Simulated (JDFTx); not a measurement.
Input of a JDFTx 1.7.0 (patched build) run:

The input HgS.in:

```
lattice \
    0.0000000000     5.5290551817     5.5290551817 \
    5.5290551817     0.0000000000     5.5290551817 \
    5.5290551817     5.5290551817     0.0000000000
coords-type Lattice
ion Hg     0.0055540000    -0.0006570000    -0.0086660000 1
ion S      0.7450420000     0.7464670000     0.7603570000 1

ion-species pseudo/Hg.upf
ion-species pseudo/S.upf
elec-cutoff 33
elec-ex-corr gga-PBE
kpoint-folding 8 8 8
elec-smearing Fermi 0.0018374661
elec-n-bands 19
electronic-SCF nIterations 100 energyDiffThreshold 1e-08
electronic-minimize nIterations 30 energyDiffThreshold 1e-7
converge-empty-states yes
forces-output-coords Cartesian

dump-name run.$VAR
dump End Ecomponents EigStats BandEigs Kpoints Forces Stress
```

Potentials or basis: PseudoDojo-SR-PBE-0.5-standard.

Launch:

```console
$ jdftx -c 1 -i HgS.in -o HgS.out
```

Question: Predict the band gap on the k mesh.

Answer: None (metal or under the smearing width).

Question: Estimate the largest force.

Answer: 0.190 eV/Å.

Question: Predict the pressure.

Answer: 4.2 GPa.

Stress tensor (GPa, compression positive):
```
 4.21 -0.67  0.36
-0.67  4.26  0.84
 0.36  0.84  4.23
```

Caveat: forces may be off by hundredths of an eV/Å; the empty levels aren't tightly converged. Spin-orbit coupling is left out, which matters for the levels of Hg.

Timing: the PBE single point behind this (2 atoms in its input) needed 19 min on one thread of Arm Neoverse V1. The host was shared, so the time is rough.
